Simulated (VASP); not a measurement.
## MnV: single point with PBE

Crystal: MnV.

```xyz
2
Lattice="2.8727 0.0000 0.0000 0.0000 2.8727 0.0000 0.0000 0.0000 2.8727" Properties=species:S:1:pos:R:3 pbc="T T T"
Mn    0.0000    0.0000    0.0000
V     1.4364    1.4364    1.4364
```

The cell comes from a database or a generator and needn't be the stable form of this composition.

```yaml
Program: VASP 6.6.1
Task: single point
Functional: PBE
Potentials_or_basis: VASP PAW PBE potentials, release 64 (Mn_pv, V_sv)
Cutoff: 520 eV
k_mesh: 6 × 6 × 6
Occupations: gaussian, width 0.1 eV
Spin: no spin polarisation
```

| Property | Result |
| --- | --- |
| Pressure | 0.1 GPa |
| Band gap on the k mesh | none (metal or under the smearing width) |

Levels at points of the mesh, in eV from the Fermi level:
```tsv
k point	band 9	band 10	band 11	band 12	band 13	band 14	band 15	band 16	band 17	band 18
(0.00, 0.00, 0.00)	-4.12	-4.12	-0.88	-0.88	-0.88	1.21	1.21	2.66	2.66	2.66
(0.50, 0.00, 0.00)	-3.80	-1.96	-1.34	-0.74	-0.74	0.10	0.17	0.17	1.51	1.77
(0.50, 0.50, 0.00)	-4.10	-2.32	-2.32	0.79	0.89	1.14	1.14	1.46	2.39	2.95
(0.50, 0.50, 0.50)	-2.22	-2.22	-2.19	-2.19	-2.19	0.84	0.84	2.46	2.46	9.90
```

Wall time 8.4 s on 1 thread of Intel(R) Xeon(R) Platinum 8488C (Sapphire Rapids), on a shared host, peak memory 0.14 GiB.

Caveat: the k mesh is coarse (spacing up to 0.36 Å⁻¹), so the values aren't converged. Spin polarisation is off, so any magnetic state and its effect on volume and gap are missing.
